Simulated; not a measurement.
**TaSb2: properties at the relaxed cell**

One table from this session's results is given with a row withheld; the runs are named, their logs left out.

Program: an electronic-structure code. Level of theory: DFT PBEsol, scalar-relativistic, plane waves, PAW. These are calculated values, not measurements.

1 further run of the same task is left out (set aside as unsound or not needed).

## The system as given

Symmetry: C2/m, No. 12, monoclinic system. The conventional cell has a = 10.227 Å, b = 3.633 Å, c = 8.282 Å, α = 90.00°, β = 120.42°, γ = 90.00°. Ta (site symmetry m) has 8 Sb at 2.83 to 2.96 Å and 1 Ta at 3.08 Å in its first shell of neighbours. Sb (site symmetry m) has 3 Sb at 2.78 to 3.03 Å and 3 Ta at 2.83 to 2.88 Å in its first shell of neighbours. Sb (site symmetry m) is surrounded by 5 Ta at 2.90 to 2.96 Å and 3 Sb at 3.30 to 3.32 Å.

Structure file:

```cif
data_structure
_symmetry_space_group_name_H-M 'P 1'
_symmetry_Int_Tables_number 1
_cell_length_a 5.4264
_cell_length_b 5.4264
_cell_length_c 8.2821
_cell_angle_alpha 118.500
_cell_angle_beta 118.500
_cell_angle_gamma 39.116
_cell_volume 132.67
loop_
_atom_site_label
_atom_site_type_symbol
_atom_site_fract_x
_atom_site_fract_y
_atom_site_fract_z
_atom_site_occupancy
Ta1 Ta 0.84938 0.84938 0.81174 1
Ta2 Ta 0.15062 0.15062 0.18826 1
Sb1 Sb 0.14796 0.14796 0.53449 1
Sb2 Sb 0.85204 0.85204 0.46551 1
Sb3 Sb 0.40515 0.40515 0.11364 1
Sb4 Sb 0.59485 0.59485 0.88636 1
```

It goes back to an entry of the Materials Project.

This cell was relaxed beforehand with the same method: volume 22.11 Å³/atom, gap on the mesh none (metal).

The first run:

The input, input.yaml:

```yaml
crystal:
  lattice:
    - [5.1133183849, -1.8165517583, 0.01135735]
    - [5.1133183849, 1.8165517583, 0.01135735]
    - [-4.2096550552, 0.0, 7.1324344603]
  atoms:
    - { symbol: Ta, position: [0.8493765733, 0.8493765733, 0.8117381618] }
    - { symbol: Ta, position: [0.1506234267, 0.1506234267, 0.1882618382] }
    - { symbol: Sb, position: [0.1479649516, 0.1479649516, 0.5344898612] }
    - { symbol: Sb, position: [0.8520350484, 0.8520350484, 0.4655101388] }
    - { symbol: Sb, position: [0.4051516182, 0.4051516182, 0.1136420098] }
    - { symbol: Sb, position: [0.5948483818, 0.5948483818, 0.8863579902] }
basis:
  ecutwfc: 420
kpoints:
  mp_grid: { grid: [10, 10, 6] }
  band_path:
    path:
      - [[0.0, 0.0, 0.0], [-0.29243215, 0.29243215, 0.0]]
      - [[-0.70756785, -0.29243215, 0.0], [-0.5, -0.5, 0.0], [0.0, 0.0, 0.0], [-0.5, -0.5, 0.5], [-0.73409914, -0.26590086, 0.5]]
      - [[-0.26590086, 0.26590086, 0.5], [0.0, 0.0, 0.5], [0.0, 0.0, 0.0]]
      - [[-0.5, 0.0, 0.5], [0.0, 0.0, 0.0], [-0.5, 0.0, 0.0]]
    npoints: 14
hamiltonian:
  xc: pbesol
scf:
  occupations: { method: gaussian, width: 0.1 }
  n_extra_bands: 15
output:
  forces: true
  stress: true
  eigenvalues: true
  populations: true
  dos: { projected: true, de: 0.02, nscf_kmesh: { grid: [15, 15, 9] } }
  bader: true
```

Started as:

```sh
$ dft run input.yaml --threads 2 --pin off --max-ram 5120MiB --backend cpu --events-out ev --progress --plain --runs-dir out
```

Among the steps run: Bands, states and charges; Volume × 0.97; Volume × 1.03; Point at V/V0 = 0.94; The cell scaled to 1.06 of its volume.

One of the session's tables, all rows but one given; the rest of the session is left out.

It belongs to the step «Energy against volume». 

| volume (Å³/atom) | energy above the lowest point (meV/atom) | pressure (GPa) |
| --- | --- | --- |
| 20.786 | 31.1 | 7.95 |
| 21.449 | 7.4 | 3.64 |
| 22.112 | 0.0 | 0.01 |
| 22.776 | ? | ? |
| 23.439 | 24.8 | -5.69 |

Q: Estimate the row for volume (Å³/atom) = 22.776 from the others.

Worked estimate for «energy above the lowest point (meV/atom)». A straight line through the neighbours (22.112, 0.0) and (23.439, 24.8) gives 0.0 + (24.8 − 0.0) × (22.776 − 22.112) / (23.439 − 22.112) = 12.4; a parabola fitted to 3 rows on both sides gives 5.8.

**Answer.** energy above the lowest point (meV/atom): 6.5; pressure (GPa): -3.08. In «energy above the lowest point (meV/atom)» the line misses by +5.9 and the parabola by -0.7.

Wall-clock times with 6 atoms in the input, where recorded: PBEsol fixed-volume relaxation (4 runs), 35 to 39 s each; PBEsol single point, 56 s; PBEsol cell relaxation, 60 s. They ran on 2 threads of AMD EPYC 9R45 (Zen 5). Each time covers all that its run computed. The hosts were shared with other jobs. The program was a development build.
